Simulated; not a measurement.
# Trial inputs on Hg

All trials start from this input:

```yaml
crystal:
  lattice:
    - [0.0, 2.3919113801, 2.3919113801]
    - [2.3919113801, 0.0, 2.3919113801]
    - [2.3919113801, 2.3919113801, 0.0]
  atoms:
    - { symbol: Hg, position: [0.0, 0.0, 0.0] }
basis:
  ecutwfc: 420
kpoints:
  mp_grid: { grid: [8, 8, 8] }
hamiltonian:
  xc: pbe
scf:
  occupations: { method: gaussian, width: 0.1 }
output:
  forces: true
  stress: true
  eigenvalues: true
```

Command:

```bash
dft run input.yaml --threads 1 --pin off --max-ram 1331MiB --backend cpu --events-out ev --progress --plain --runs-dir out
```

The run converges in 6 SCF iterations on 29 irreducible k-points: pressure 1.78 GPa, no gap.

The inputs are trials, many of them unsound on purpose. Their numbers show the effect of the settings and aren't properties of the material. Each trial's input is given as a difference from the reference's; energies are extrapolated to zero smearing where there is one, and pressure is positive in compression. Charged cells sit in a uniform background, and their pressures hang on that convention.

Trial 1:

```diff
 hamiltonian:
+  hubbard:
+    sites: [{ species: Hg, l: d, u_eff: 6.9 }]
+    projectors: ortho-atomic
```

The run converges in 6 SCF iterations on 29 irreducible k-points: pressure 2.76 GPa, no gap. It warns that the count of filled bands differs between k-points. Under a U the state reached may not be the lowest.

Trial 2 (volume scaled):

```diff
 crystal:
   lattice:
-    - [0.0, 2.3919113801, 2.3919113801]
-    - [2.3919113801, 0.0, 2.3919113801]
-    - [2.3919113801, 2.3919113801, 0.0]
+    - [0.0, 2.505980565, 2.505980565]
+    - [2.505980565, 0.0, 2.505980565]
+    - [2.505980565, 2.505980565, 0.0]
 basis:
-  ecutwfc: 420
+  ecutwfc: 240
 kpoints:
-  mp_grid: { grid: [8, 8, 8] }
+  mp_grid: { kspacing: 1.2 }
 hamiltonian:
-  xc: pbe
+  xc: r2scan
+  hubbard: { sites: [{ species: Hg, l: d, u: 3.9, j: 0.66 }] }
+  pseudopotentials: { kind: nc }
 scf:
-  occupations: { method: gaussian, width: 0.1 }
+  occupations: { method: cold, width: 0.024 }
+accuracy: low
```

The run converges in 10 SCF iterations on 3 irreducible k-points: pressure 21.18 GPa (unreliable at so low a cutoff), gap on the sampled k-points 0.96 eV (the reference is a metal, so it comes from the sampling or the changed settings). It warns that the cutoff lies under the recommended one, 980 eV for these potentials.

Trial 3:

```diff
 crystal:
   atoms:
-    - { symbol: Hg, position: [0.0, 0.0, 0.0] }
+    - { symbol: Hg, position: [0.0, 0.0, 0.0], spin: 0.5 }
 scf:
+  lower_state_search: "off"
+  mixing:
+    algorithm: msr1
+    beta: 0.32
+    ndim: 6
+    preconditioner: ldos
+    q_tf: 1.8
+  max_iter: 55
 output:
+  populations: true
+magnetization:
+  spin_polarized: true
+  magnetic_field: 1
```

The program refuses the input:

```text
Error: inconsistent input (scf.mixing.q_tf, scf.mixing.preconditioner): is only consumed by preconditioner: auto | kerker | kerker_dos | resta | local_kerker
```

Next try, with these keys changed back:

```diff
 scf:
-  mixing:
-    algorithm: msr1
-    beta: 0.32
-    ndim: 6
-    preconditioner: ldos
-    q_tf: 1.8
```

The run converges in 17 SCF iterations on 29 irreducible k-points: pressure 1.78 GPa, no gap, cell moment 0.00 μB (in the typed magnetic field). It warns that the starting moments were lost.

Trial 4:

```diff
 basis:
-  ecutwfc: 420
+  ecutwfc: "13 Ha"
 kpoints:
-  mp_grid: { grid: [8, 8, 8] }
+  mp_grid: { grid: [4, 4, 4] }
 scf:
+  lower_state_search: "off"
+  convergence: { dr2_threshold: "1e-3 eV" }
+  max_iter: 90
+phonons:
+  method: fd
```

The program refuses the input:

```text
Error: invalid value for `phonons.supercell`: required by the finite-displacement method on a deck with neither qmesh nor qpoints — the diagonal repeat sets the real-space truncation of the force constants; set supercell: [n1, n2, n3], or qmesh: [n1, n2 …
```

Next try, with these keys changed back:

```diff
-phonons:
-  method: fd
```

The run converges in 6 SCF iterations on 8 irreducible k-points: energy 29.7 meV per atom below the reference, pressure -0.82 GPa, no gap. It warns that the cutoff lies under the recommended one, 420 eV for these potentials; that the SCF threshold is loose for the forces; that the SCF threshold is loose for the stress.

Trial 5:

```diff
+total_charge: 0.25
 basis:
-  ecutwfc: 420
+  ecutwfc: 270
+  ecutrho_ratio: 5
 kpoints:
-  mp_grid: { grid: [8, 8, 8] }
+  mp_grid: { grid: [4, 8, 2] }
 hamiltonian:
+  hubbard: { sites: [{ species: Hg, l: d, u_eff: 4.0 }] }
 scf:
-  occupations: { method: gaussian, width: 0.1 }
+  occupations: { method: fermi_dirac, width: "100 K" }
+  n_extra_bands: 1
+  convergence: { dr2_threshold: "1e-5 eV" }
```

The run converges in 7 SCF iterations on 28 irreducible k-points: pressure 1.63 GPa (with the neutralising background of the charged cell), no gap. It warns that the cutoff lies under the recommended one, 420 eV for these potentials; that the count of filled bands differs between k-points; that the SCF threshold is loose for the forces; that the SCF threshold is loose for the stress; that the mesh lowers the symmetry.

Trial 6:

```diff
 hamiltonian:
-  xc: pbe
+  xc: lda
 scf:
+  algorithm: direct_min
+  max_iter: 80
+  convergence: { dr2_threshold: "1e-9 eV" }
```

The run converges in 5 SCF iterations on 29 irreducible k-points: pressure -3.84 GPa, no gap. It warns that the SCF threshold is loose for the stress.

Trial 7:

```diff
 basis:
+  ecutrho_ratio: 8
 hamiltonian:
+  dispersion: d3bjatm
 scf:
+  max_iter: 40
```

The run converges in 6 SCF iterations on 29 irreducible k-points: pressure -0.11 GPa, no gap.

Trial 8:

```diff
 basis:
-  ecutwfc: 420
+  ecutwfc: "12 Ha"
 kpoints:
-  mp_grid: { grid: [8, 8, 8] }
+  mp_grid: { grid: [6, 6, 6] }
 hamiltonian:
+  dispersion: d3bj
+dielectric:
+  field_mesh: kpoints
```

The program refuses the input:

```text
Error: dielectric: with output.stress: true / relax.cell: / md.ensemble: npt_langevin / elastic: — a dielectric run assembles no stress — the request is not carried onto its reference SCF, so the run would end without the tensor the deck asked for; drop the stress request and compute the stress in a separate scf run of the same crystal
```

Next try, with these keys changed back:

```diff
-dielectric:
-  field_mesh: kpoints
```

The run converges in 6 SCF iterations on 16 irreducible k-points: pressure -0.86 GPa, no gap. It warns that the cutoff lies under the recommended one, 420 eV for these potentials.

Trial 9 (the one atom moved, which only shifts the crystal as a whole):

```diff
 crystal:
   atoms:
-    - { symbol: Hg, position: [0.0, 0.0, 0.0] }
+    - { symbol: Hg, position: [0.0125844199, -0.0540011915, 0.0231181546] }
-basis:
-  ecutwfc: 420
+basis: {}
 kpoints:
-  mp_grid: { grid: [8, 8, 8] }
+  mp_grid: { grid: [2, 2, 2], shift: [0.25, 0.25, 0.25] }
 hamiltonian:
-  xc: pbe
+  xc: revpbe
+  dispersion: d3bj
 scf:
+  max_iter: 300
 output:
-  forces: true
-  stress: true
+  forces: false
+  stress: false
```

The run converges in 6 SCF iterations on 4 irreducible k-points: gap on the sampled k-points 1.59 eV (the reference is a metal, so it comes from the sampling or the changed settings). It warns that the mesh lowers the symmetry.

Trial 10:

```diff
 basis:
+  precision: f64
 kpoints:
-  mp_grid: { grid: [8, 8, 8] }
+  mp_grid: { grid: [3, 6, 2] }
+magnetization:
+  spin_polarized: true
+  initial_magnetization: 6.0
```

The run converges in 14 SCF iterations on 20 irreducible k-points: energy 114 meV per atom above the reference, pressure 0.28 GPa, no gap, cell moment 0.00 μB. It warns that the starting moments were lost; that the mesh lowers the symmetry.

Wall-clock times, where recorded: r2SCAN+U single point, 0.86 s; revPBE+D3(BJ) single point, 0.92 s; PBE+D3(BJ) single point, 1.2 s; PBE+D3(BJ)+ATM single point, 1.7 s; PBE single point (4 runs), 0.88 to 6.8 s each; PBE+U single point (2 runs), 2.1 to 3.1 s each; LDA single point, 3.8 s. They ran on one thread (processor not recorded). Each time covers all that its run computed. The program was a development build.
